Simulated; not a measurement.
Relaxation: Hg2SO4

input.yaml:

```yaml
crystal:
  lattice:
    - [6.25381977, 0.0, 0.0]
    - [0.0, 4.40870295, 0.0]
    - [-0.25590055, 0.0, 8.32792068]
  atoms:
    - { symbol: O, position: [0.693, 0.394, 0.262] }
    - { symbol: O, position: [0.307, 0.394, 0.238] }
    - { symbol: O, position: [0.307, 0.606, 0.738] }
    - { symbol: O, position: [0.693, 0.606, 0.762] }
    - { symbol: S, position: [0.5, 0.566, 0.75] }
    - { symbol: S, position: [0.5, 0.434, 0.25] }
    - { symbol: O, position: [0.497, 0.767, 0.104] }
    - { symbol: O, position: [0.503, 0.767, 0.396] }
    - { symbol: O, position: [0.503, 0.233, 0.896] }
    - { symbol: O, position: [0.497, 0.233, 0.604] }
    - { symbol: Hg, position: [0.1929, 0.0524, 0.9797] }
    - { symbol: Hg, position: [0.8071, 0.0524, 0.5203] }
    - { symbol: Hg, position: [0.8071, 0.9476, 0.0203] }
    - { symbol: Hg, position: [0.1929, 0.9476, 0.4797] }
  symmetry: { tolerance: 0.0003 }
kpoints:
  mp_grid: { grid: [3, 4, 3], shift: [0, 0, 0] }
magnetization:
  spin_polarized: false
scf:
  occupations: { method: fermi_dirac }
  lower_state_search: "off"
hamiltonian:
  pseudopotentials: { kind: paw }
  xc: r2scan
basis:
  ecutwfc: 500
  fft_grid_basis: typed
relax:
  max_steps: 60
  cell: { p_target: 0.0 }
output:
  forces: true
  stress: true
  eigenvalues: true
  bader: true
  populations: true
  elf: true
  write_potential: true
  volumetric_format: npy
  dos:
    e_range: [-12, 8]
    de: 0.05
    projected: { site_lists: { Hg: [Hg], O: [O], S: [S] } }
checkpoint:
  read: saved_state
```

Run with:

```bash
dft run input.yaml --threads 2 --pin off --max-ram 2560MiB --backend cpu --events-out ev --progress --plain --runs-dir out
```

Origin of the cell: a database entry, scaled a little.

The smearing width isn't typed, so it takes its default of 0.1 eV.

The saved state is a converged single point of the same cell.

Steps («new basis» is an SCF on plane waves selected anew at the same cell):

| step | ΔF (meV/atom) | max force component (eV/Å) | P (GPa) | volume (Å³) | SCF iterations | step was |
| --- | --- | --- | --- | --- | --- | --- |
| 1 | 0.0 | 26.209 | 28.17 | 229.61 | 7 | accepted |
| 2 | -699.0 | 15.641 | 7.51 | 236.94 | 9 | accepted |
| 3 | -999.0 | 12.186 | 0.30 | 241.68 | 9 | accepted |
| 4 | -1219.0 | 5.482 | -2.29 | 243.89 | 8 | accepted |
| 5 | -1371.6 | 1.919 | -2.71 | 241.95 | 8 | accepted |
| 6 | -1417.6 | 0.552 | -1.57 | 243.71 | 8 | accepted |
| 7 | -1428.2 | 0.092 | -0.23 | 237.11 | 8 | accepted |
| 8 | -1429.0 | 0.186 | 0.04 | 236.11 | 6 | accepted |
| 9 | -1429.4 | 0.039 | 0.07 | 236.20 | 6 | accepted |
| 10 | -1429.4 | 0.083 | 0.00 | 237.31 | 7 | accepted |
| 11 | -1429.5 | 0.006 | 0.02 | 236.84 | 6 | accepted |
| 12 | -1429.7 | 0.006 | -0.01 | 236.84 | 6 | new basis |

The starting structure.

Space group P2/c (No. 13); the run's cell has a = 6.254 Å, b = 4.409 Å, c = 8.332 Å, α = 90.00°, β = 91.76°, γ = 90.00°. Shortest distances: O–S 1.22 Å, Hg–O 2.23 Å, O–O 2.33 Å, Hg–Hg 2.49 Å, Hg–S 3.37 Å.

After:

Space group P2/c (No. 13); the run's cell has a = 6.311 Å, b = 4.463 Å, c = 8.415 Å, α = 90.00°, β = 92.26°, γ = 90.00°. Shortest distances: O–S 1.46 Å, Hg–O 2.19 Å, O–O 2.41 Å, Hg–Hg 2.54 Å, Hg–S 3.22 Å.

```yaml
crystal:
  lattice:
    - [6.31126, 0.00000, -0.02749]
    - [0.00000, 4.46277, 0.00000]
    - [-0.29486, 0.00000, 8.41003]
  atoms:
    - { symbol: O, position: [0.69576, 0.39024, 0.26072] }
    - { symbol: O, position: [0.30424, 0.39024, 0.23928] }
    - { symbol: O, position: [0.30424, 0.60976, 0.73928] }
    - { symbol: O, position: [0.69576, 0.60976, 0.76072] }
    - { symbol: S, position: [0.50000, 0.43515, 0.75000] }
    - { symbol: S, position: [0.50000, 0.56485, 0.25000] }
    - { symbol: O, position: [0.50418, 0.76716, 0.10559] }
    - { symbol: O, position: [0.49582, 0.76716, 0.39441] }
    - { symbol: O, position: [0.49582, 0.23284, 0.89441] }
    - { symbol: O, position: [0.50418, 0.23284, 0.60559] }
    - { symbol: Hg, position: [0.19110, 0.06451, 0.97383] }
    - { symbol: Hg, position: [0.80890, 0.06451, 0.52617] }
    - { symbol: Hg, position: [0.80890, 0.93549, 0.02617] }
    - { symbol: Hg, position: [0.19110, 0.93549, 0.47383] }
```

| Quantity | Value |
| --- | --- |
| Free energy lowered by | 1429.7 meV/atom |
| Volume change | 3.15 % |
| Final pressure | -0.01 GPa |
| Relaxation steps listed | 12 |
| Formation energy (elements under the same functional, gases as molecules, uncorrected) | -1.051 eV/atom |
| Gap on the mesh | 3.16 eV |

Caveats: no spin-orbit coupling, though heavy elements are present; the database entry stands far from equilibrium and may be faulty; the relaxation held the start's symmetry, so the end may be a saddle point.

It ran for 730 s of wall time on 2 CPU thread(s) of a shared host, from a saved density.
